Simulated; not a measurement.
# TaRu (Pm-3m), a vibration from a frozen displacement

The calculation used an electronic-structure code, DFT PBEsol, scalar-relativistic, plane waves, PAW. Settings: plane waves to 420 eV, k-mesh 16×16×16 (Γ-centred), Gaussian smearing 0.15 eV. Spin–orbit coupling is left out, which matters for the heavy elements here. No spin polarisation. Energies are free energies at this smearing, counted from the undisturbed cell; pressure is positive in compression.

The starting cell (as given, not relaxed at this level; it stands at -11.0 GPa, and it needn't be the usual structure):

```xyz
2
Lattice="3.1870 0.0000 0.0000 0.0000 3.1870 0.0000 0.0000 0.0000 3.1870" Properties=species:S:1:pos:R:3 pbc="T T T"
Ta    1.5935    1.5935    1.5935
Ru    0.0000    0.0000    0.0000
```

Every Ru atom is moved by x along the Cartesian unit vector (0.707, 0.707, 0.000); the cell and all other atoms stay fixed. The cell's volume is 32.37 Å³; the moved atoms weigh 101.070 u together and the others 180.948 u. Some rows repeat others by symmetry and weren't run.

```csv
x (Å),ΔE (meV/cell),total force on the moved atoms along the move (eV/Å),pressure (GPa)
-0.3000,202.97,1.6392,-4.5319
-0.2625,147.40,1.3289,-6.1309
-0.2250,102.94,1.0478,-7.4708
-0.1875,68.33,0.8051,-8.5705
-0.1500,42.09,0.6001,-9.4535
-0.1125,22.97,0.4241,-10.1293
-0.0750,10.00,0.2710,-10.6053
-0.0375,2.47,0.1324,-10.8882
0.0000,0.00,0.0000,-10.9821
0.0375,2.47,-0.1324,-10.8882
0.0750,10.00,-0.2710,-10.6053
0.1125,22.97,-0.4241,-10.1293
0.1500,42.09,-0.6001,-9.4535
0.1875,68.33,-0.8051,-8.5705
0.2250,102.94,-1.0478,-7.4708
0.2625,147.40,-1.3289,-6.1309
0.3000,202.97,-1.6392,-4.5319
```

Q: What frequency belongs to this motion?

A: The force constant is k = −dF/dx = 3.530 eV/Å², from the parabola through x = -0.0375, 0 and 0.0375. In every cell the moved atoms swing against the rest, so the mass is μ = m₁m₂/(m₁ + m₂) = 64.848 u, and ν̃ = 521.5 cm⁻¹ × √(|k|/μ) = 122 cm⁻¹, at this cell's pressure of -11.0 GPa. To first order in x, and within 1 %, the force on every atom lies along the move and, within each of the two groups, in proportion to the atom's mass, so this is itself a mode at the zone centre of this cell.

Q: How far does the harmonic law reach?

A: At x = -0.300 Å, kx²/2 = 158.84 meV against the computed 202.97 meV (+27.8 %): the well stiffens in this direction at large amplitude.

Q: The pressure changes with x². What does that say about the frequency under compression?

A: With E = k(V)x²/2, k ∝ V^(−2γ) and x scaling with the cell as V^(1/3), P − P0 = −∂E/∂V = (2γ − 2/3) ΔE/V. At x = 0.0750 Å, V(P − P0) = 32.37 × 0.37673 / 160.2 eV = 76.11 meV and ΔE = 10.00 meV, so γ = 1/3 + V(P − P0)/(2ΔE) = 4.14. This is the Grüneisen parameter of the motion under uniform scaling of the cell: shrinking the cell evenly by 1 % in volume raises the frequency by about 4.14 %.

In a metal these slopes depend on the k mesh and the smearing.

Run times: 9 of the runs behind this (PBEsol single point; inputs of 2 atoms) needed 6.8 to 13 s of wall time each (median 13 s), on one thread of AMD EPYC 9R45 (Zen 5) or Arm Neoverse V1. Launch command: `dft run input.yaml --threads 1 --pin off --max-ram 2560MiB --backend cpu --events-out ev --progress --plain --runs-dir out`. The hosts were shared with other jobs. The program was a development build.
